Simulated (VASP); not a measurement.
Runs of VASP 6.6.1 on VSe2. Symmetry: P-3m1, No. 164, trigonal system. Conventional cell: a = 3.355 Å, b = 3.355 Å, c = 6.134 Å, α = 90.00°, β = 90.00°, γ = 120.00°. Around V (site symmetry -3m) lie 6 Se at 2.47 Å. Se (site symmetry 3m) has 3 V at 2.47 Å as nearest neighbours. 

```csv
level,spin,U,k mesh,gap on the mesh (eV),pressure (GPa),moment (μB),largest force (eV/Å)
PBEsol,"collinear, ferromagnetic start",-,8 × 4 × 4,none,-2.4,0.00,0.17
PBEsol,off,-,8 × 4 × 4,none,-2.4,-,0.17
PBEsol+U,"non-collinear, ferromagnetic start, SOC",V d U = 3 eV,8 × 4 × 4,-,3.3,(b),(c)
PBEsol+U,"collinear, ferromagnetic start",V d U = 5 eV,8 × 4 × 4,none,(a),0.00,0.64
PBEsol+U,"collinear, ferromagnetic start",V d U = 3 eV,11 × 6 × 6,none,3.2,2.18,0.34
```

Alike in all rows: task single point; potentials or basis VASP PAW PBE potentials, release 64 (V_sv, Se); cell as given; cutoff (eV) 450; smearing gaussian 0.05 eV.

Problem. Fill in the values left out.

Solution. (a) 6.4; (b) 2.12; (c) 0.31.

Caveats: the PAW data sets were made with another functional, which shifts forces and pressure a little; this functional lacks dispersion, which binds the layers, so the pressure and a relaxed spacing across them are unreliable.

A k mesh can miss the band edges, and rows without SOC leave out spin-orbit coupling on Se.

A gap of «none» marks a metal or a gap under the smearing width.

Wall-clock times with 6 atoms in the input: PBEsol single point (2 runs), 54 s to 2.8 min each; PBEsol+U single point (2 runs), 4.5 to 16 min each; PBEsol+U single point with spin-orbit coupling, 26 min. They ran on 2 MPI ranks of Intel Xeon 6975P-C (Granite Rapids). Launch command of the longest: `mpirun -np 2 vasp_ncl > vasp.out`. This isn't a like-for-like benchmark. The hosts were shared with other jobs, which can slow a run.
